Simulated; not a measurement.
## Rh: changes ranked by their effect on the pressure

```
CELL_PARAMETERS angstrom
0.00000 1.90299 1.90299
1.90299 0.00000 1.90299
1.90299 1.90299 0.00000
ATOMIC_POSITIONS crystal
Rh 0.00000 0.00000 0.00000
```

Structure from Materials Project entry mp-74 (possibly hypothetical), not relaxed further.

Spin polarisation is left out, and whether a magnetic state lies lower isn't shown here.

These are results of DFT, LDA, all-electron LAPW, scalar-relativistic, not measurements.

Numerical set-up: a Γ-centred 18×18×18 k mesh, Fermi–Dirac smearing of 0.05 eV, basis error target 0.5 meV/atom, no spin polarisation.

In this reference run the pressure is -11.8 GPa (positive in compression). Each change below is made alone, on the same k mesh, with fractional coordinates held unless an atom is moved; x, y and z are the Cartesian axes.

(1) Order the changes by the shift of the pressure, most negative first.
A. volume scaled by 1.02
B. volume scaled by 0.98
C. z strained by -1 % at fixed volume
D. equal xy, yz and zx engineering shear strains of +4 %
E. no relativity
F. functional r2scan

## Answers

(1) A (-4.8 GPa), C (0.0 GPa), D (+1.6 GPa), B (+5.5 GPa), E (+9.8 GPa), F (+10.6 GPa).

Time and hardware: 7 timed runs behind this took 10 to 25 s of wall time each (median 14 s), on one thread of Arm Neoverse V2 or Intel Xeon 6975P-C (Granite Rapids), where recorded. Launch command: `dft run input.yaml --threads 1 --pin off --max-ram 2048MiB --backend cpu --events-out ev --progress --plain --runs-dir out`. Some hosts were shared, and the program was a development build.
